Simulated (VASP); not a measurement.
Nb3Si:

```
Nb Si
1.0
     4.22000    0.00000    0.00000
     0.00000    4.22000    0.00000
     0.00000    0.00000    4.22000
Nb Si
3 1
Direct
  0.00000 0.50000 0.50000
  0.50000 0.00000 0.50000
  0.50000 0.50000 0.00000
  0.00000 0.00000 0.00000
```

* Program: VASP 6.6.1
* Task: relaxation of cell and atoms
* Functional: PBE
* Potentials or basis: VASP PAW PBE potentials, release 64 (Nb_sv, Si)
* Cutoff: 520 eV
* k mesh: 8 × 8 × 8
* Occupations: gaussian, width 0.1 eV
* Spin: no spin polarisation

At the start: pressure -15.7 GPa; volume 18.79 Å³/atom.

Q: How do energy, volume and symmetry change on relaxing?

A: Over 7 steps the energy falls by 104.8 meV/atom and the volume is 16.83 Å³/atom (-10.4 %); space group Pm-3m (No. 221, to 0.05 Å).

Step by step:
```csv
step,energy change (eV),largest force (eV/Å),pressure (GPa),volume (Å³)
1,0.0000,0.0000,-15.67,75.15
2,0.7633,0.0000,41.55,56.88
3,-0.4181,0.0000,-0.94,67.70
4,-0.4191,0.0000,-0.16,67.40
5,-0.4191,0.0000,0.24,67.25
6,-0.4190,0.0000,-0.32,67.46
7,-0.4192,0.0000,0.00,67.34
```

Final structure:
```cif
data_structure
_symmetry_space_group_name_H-M 'P 1'
_symmetry_Int_Tables_number 1
_cell_length_a 4.0683
_cell_length_b 4.0683
_cell_length_c 4.0683
_cell_angle_alpha 90.000
_cell_angle_beta 90.000
_cell_angle_gamma 90.000
_cell_volume 67.34
loop_
_atom_site_label
_atom_site_type_symbol
_atom_site_fract_x
_atom_site_fract_y
_atom_site_fract_z
_atom_site_occupancy
Nb1 Nb 0.00000 0.50000 0.50000 1
Nb2 Nb 0.50000 0.00000 0.50000 1
Nb3 Nb 0.50000 0.50000 0.00000 1
Si1 Si 0.00000 0.00000 0.00000 1
```

Caveat: the volume moved by -10 % from the deposited cell, more than functionals usually miss.

Run time: the PBE cell relaxation behind this (4 atoms in its input) took 3.4 min (wall time) on one MPI rank of Intel Xeon Platinum 8488C (Sapphire Rapids). The command was `mpirun -np 1 vasp_std > vasp.out`. The host was shared with other jobs, which can slow a run.
